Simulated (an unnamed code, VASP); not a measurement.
**CsI in VASP and in the unnamed code**

```
CELL_PARAMETERS angstrom
4.96102 0.00000 0.00000
0.00000 4.96102 0.00000
0.00000 0.00000 3.86960
ATOMIC_POSITIONS crystal
Cs 0.00000 0.00000 0.00000
I 0.50000 0.50000 0.50000
```

Alike in both runs: task single point; functional PBEsol; k mesh 6 × 6 × 6; occupations gaussian, width 0.05 eV; no spin polarisation.

|  | VASP | unnamed code |
| --- | --- | --- |
| version | VASP 6.6.1 | unnamed code |
| potentials or method | VASP PAW PBE potentials, release 64 (Cs_sv, I) | scalar-relativistic, plane waves, PAW |
| plane-wave cutoff (eV) | 520 | 420 |
| valence electrons in the cell | 16 | 26 |

|  | VASP | unnamed code | unnamed code less VASP |
| --- | --- | --- | --- |
| gap on the k mesh at the Fermi level (eV) | 2.20 | 2.21 | +0.014 |
| least direct gap on the mesh (eV) | 2.26 | 2.27 | +0.012 |
| pressure (GPa) | -0.2 | -0.2 | -0.06 |
| largest component of the traceless stress (GPa) | 3.85 | 3.84 | -0.007 |

The two sets of potentials don't hold the same shells in valence.

Caveats: the PAW data sets were made with another functional, which shifts forces and pressure a little (VASP); spin-orbit coupling is left out, which moves the levels of the heavy elements. Expect the measured gap to be larger: semilocal functionals such as PBEsol lack the derivative discontinuity. A k mesh can miss the band edges.
